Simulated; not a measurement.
An input (plane waves, PAW) for MnAu₄ that has something wrong with it:

```yaml
crystal:
  lattice:
    - [-3.2832883214, 3.2832883214, 2.0082827317]
    - [3.2832883214, -3.2832883214, 2.0082827317]
    - [3.2832883214, 3.2832883214, -2.0082827317]
  atoms:
    - { symbol: Au, position: [0.3985477206, 0.7947672137, 0.1933149343] }
    - { symbol: Au, position: [0.2052327863, 0.3985477206, 0.6037805069] }
    - { symbol: Au, position: [0.7947672137, 0.6014522794, 0.3962194931] }
    - { symbol: Au, position: [0.6014522794, 0.2052327863, 0.8066850657] }
    - { symbol: Mn, position: [0.0, 0.0, 0.0], spin: 3.5 }
basis:
  ecutwfc: "120 eV"
  ecutrho_ratio: 4
kpoints:
  mp_grid: { grid: [8, 8, 8] }
hamiltonian:
  xc: pbe
scf:
  occupations: { method: gaussian, width: 0.05 }
  max_iter: 50
output:
  forces: true
  stress: true
magnetization:
  spin_polarized: true
```

Launched as:
```sh
dft run input.yaml --threads 4 --pin off --max-ram 7168MiB --backend cpu --events-out ev --progress --plain --runs-dir out
```

Task: What is wrong with it?

Result: A cutoff far too low. Against the sound input: basis.ecutwfc: 420 → "120 eV" (the cap on iterations is only a precaution).

What the program printed:

```
Warning: basis.ecutwfc = 120 eV is below the records' recommended 420 eV, and the density's cutoff is lower with it unless basis.ecutrho_ratio is high enough to keep the records' density cutoff: compare with a run at a higher cutoff
Warning: basis.ecutrho_ratio = 4 (ecutrho = 480 eV) is below the records' recommended 1680 eV
```

SCF trace (energy estimate counted from the last row):
| iteration | ΔE (eV) | density residual (eV) |
| --- | --- | --- |
| 1 | -263.555 | 4.54e2 |
| 2 | -136.668 | 2.39e2 |
| 3 | 1.283 | 7.49e0 |
| 4 | -0.219 | 2.94e0 |
| 5 | 0.059 | 1.51e-1 |
| 6 | 0.048 | 1.93e-2 |
| 7 | 0.007 | 6.29e-3 |
| 8 | 6.4e-04 | 1.75e-4 |
| 9 | 6.7e-04 | 3.95e-5 |
| 10 | 2.0e-06 | 3.04e-6 |
| 11 | 0.000 | 2.48e-7 |
| 12 | 0.000 | 1.53e-8 |
| 13 | 0.000 | 1.36e-9 |
| 14 | 0.000 | 4.37e-11 |

```
SCF 1 converged in 14 iterations: F = -55836.898812 eV  dr2 = 4.37e-11
SCF converged after 14 iterations
Magnetization:  0.0000 μB (45.5000 up, 45.5000 down)
Absolute magnetization: 0.0000 μB (∫|ρ↑−ρ↓|, with the PAW one-centre terms)
Per-site moments (μB) at R_I (Å): [(0.00000, 1.18013), (0.00000, 1.18013), (0.00000, 1.18013), (0.00000, 1.18013), (0.00000, 1.18292)]
Free energy (F): -55836.898812 eV
E sigma→0 (E₀):  -55836.897001 eV
Entropy (-TS):   -0.003622 eV (-0.724 meV/atom)
Fermi energy:    22.346641 eV
--- Forces (eV/Å), atoms counted from 1 ---
  atom   1  Au    -1.34308772     0.94363340     0.00000000
  atom   2  Au     0.94363340     1.34308772     0.00000000
  atom   3  Au    -0.94363340    -1.34308772     0.00000000
  atom   4  Au     1.34308772    -0.94363340     0.00000000
  atom   5  Mn     0.00000000     0.00000000     0.00000000
--- Stress (GPa, compression-positive) ---
       -4.887449       0.000000       0.000000
        0.000000      -4.887449       0.000000
        0.000000       0.000000     -61.065052
  P = ⅓ Tr σ = -23.6133 GPa (-236.133 kbar)
```

The run converged all the same; its pressure of -24 GPa shows the fault against the sound run's. Its energy lies 131930 meV/atom from the sound one. Cost: 5.9 s on 4 threads of Arm Neoverse V1, with other jobs on the host, peak memory 0.41 GiB. The run before the change (PBE, 420 eV, 8×8×8 mesh) gave:

| run | P (GPa) | gap on the mesh (eV) | cell moment (μB) | largest force component (eV/Å) |
| --- | --- | --- | --- | --- |
| sound | 0.0 | metal | 4.20 | 0.003 |
| spoiled | -23.6 | metal | 0.00 | 1.343 |

The two runs also differ in their start: the sound one had the moments 0.00, 0.00, 0.00, 0.00, 4.46 μB typed, and went on from the state of an earlier run.

The chain of runs began from a structure of the Materials Project database, expanded in volume; all values here are this work's own. Such entries can be computed or ordered models and not known phases.

Of that run: The run wasn't fully tested for a lower electronic state.
